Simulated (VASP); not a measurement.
Runs of VASP 6.6.1 on In11FeAs12 (a cell with a defect). The cell holds a defect, 24 atoms: a = 12.851 Å, b = 8.567 Å, c = 8.567 Å, α = 60.00°, β = 60.00°, γ = 60.00°. 

```csv
task,level,U,fixed moment (μB),cell,pressure (GPa),moment (μB),largest force (eV/Å)
relaxation of the atoms,PBEsol+U,Fe d U = 4 eV,5,"atoms relaxed from: atoms moved at random, drawn with an rms of 0.05 Å",-0.3,5.00,0.02
single point,PBEsol+U,Fe d U = 4 eV,-,as given,0.2,(b),0.29
single point,PBEsol,-,3,as given,-0.6,3.00,0.81
relaxation of the atoms,PBEsol+U,Fe d U = 4 eV,3,"atoms relaxed from: atoms moved at random, drawn with an rms of 0.05 Å",-0.4,3.00,0.02
relaxation of the atoms,PBEsol+U,Fe d U = 4 eV,1,"atoms relaxed from: atoms moved at random, drawn with an rms of 0.05 Å",-0.6,1.00,0.02
single point,PBEsol+U,Fe d U = 6 eV,3,as given,-0.3,3.00,(a)
```

Alike in all rows: potentials or basis VASP PAW PBE potentials, release 64 (Fe, In_d, As); spin collinear, ferromagnetic start; k mesh 2 × 2 × 2; cutoff (eV) 350; smearing gaussian 0.03 eV; the mesh is coarse, so values aren't converged.

**Question.** Fill in the values left out.

**Answer.** (a) 0.10; (b) 4.71.

Caveats: all runs use coarse meshes; the PAW data sets were made with another functional, which shifts forces and pressure a little; the total moment is fixed, so each spin has its own Fermi level (some runs); only a ferromagnetic start was run, and an antiferromagnetic order may lie lower in energy (some runs); the U is typed as a test and isn't derived for this compound (some runs).

Wall-clock times with 24 atoms in the input: PBEsol single point, 8 min on 4 MPI ranks; PBEsol+U single point (2 runs), 12 to 15 min each on 4 MPI ranks; PBEsol+U relaxation (3 runs), 48 min to 3 h each on 1 to 4 MPI ranks. They ran on AMD EPYC 9R45 (Zen 5) or Intel Xeon 6975P-C (Granite Rapids). Launch command of the longest: `mpirun -np 1 vasp_std > vasp.out`. This isn't a like-for-like benchmark. The hosts were shared with other jobs, which can slow a run.
